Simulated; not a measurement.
Density of states of SnSe (Fm-3m, a = 5.978 Å, b = 5.978 Å, c = 5.978 Å, α = 90.00°, β = 90.00°, γ = 90.00°), in states per eV and primitive cell, averaged over bins of 0.5 eV. The calculation used an electronic-structure code, DFT PBE+D3(BJ), scalar-relativistic, plane waves, PAW.

Settings: cutoff 420 eV, Γ-centred mesh 10×10×10 on the computed 2-atom cell, Gaussian smearing of 0.02 eV; no spin polarisation.

The cell is relaxed at this level. The states (both spins) are summed by tetrahedra on a 15×15×15 mesh at the self-consistent density. Energies are bin centres; the table starts no lower than −8 eV and ends at 6 eV, or lower where the solved bands end.

The gap is 0.17 eV at this level, with the zero inside it.

```
E − E_F (eV) total Se 4p Sn 5p Sn 5s Se 4s
       -7.80   1.30   0.42   0.03   0.82   0.03
       -7.30   1.47   0.40   0.04   0.95   0.07
       -6.80   0.72   0.17   0.02   0.46   0.07
       -6.30   0.19   0.04   0.00   0.12   0.03
       -5.80   0.12   0.04   0.02   0.05   0.01
       -5.30   0.44   0.23   0.18   0.03   0.00
       -4.80   0.74   0.42   0.28   0.03   0.01
       -4.30   1.07   0.65   0.37   0.04   0.01
       -3.80   1.64   1.08   0.49   0.04   0.01
       -3.30   1.68   1.17   0.42   0.06   0.02
       -2.80   1.75   1.30   0.34   0.07   0.02
       -2.30   1.59   1.26   0.21   0.09   0.01
       -1.80   0.62   0.33   0.14   0.13   0.01
       -1.30   1.17   0.68   0.19   0.26   0.02
       -0.80   0.98   0.52   0.18   0.24   0.02
       -0.30   0.29   0.13   0.07   0.07   0.01
        0.20   0.10   0.02   0.06   0.01   0.01
        0.70   0.64   0.07   0.45   0.02   0.07
        1.20   1.30   0.13   1.00   0.03   0.10
        1.70   1.31   0.18   1.01   0.03   0.06
        2.20   1.17   0.22   0.83   0.03   0.03
        2.70   1.21   0.27   0.78   0.03   0.02
        3.20   1.56   0.33   0.82   0.03   0.01
        3.70   2.25   0.52   1.16   0.02   0.01
        4.20   1.28   0.37   0.68   0.01   0.01
        4.70   1.11   0.31   0.53   0.01   0.00
```

The columns after the total are the Löwdin projections on the occupied valence shells of the potentials. The rest of the total lies in shells that are empty in the free atom, which aren't projected, and between the atoms.

This rock-salt form isn't the usual stable structure of the compound.

Cost: a run of the PBE+D3(BJ) single point behind this (2 atoms in its input) took 16 s of wall time on one thread of Arm Neoverse V2. The command was `dft run input.yaml --threads 1 --pin off --max-ram 2560MiB --backend cpu --events-out ev --progress --plain --runs-dir out`. The host was shared, and the program was a development build.
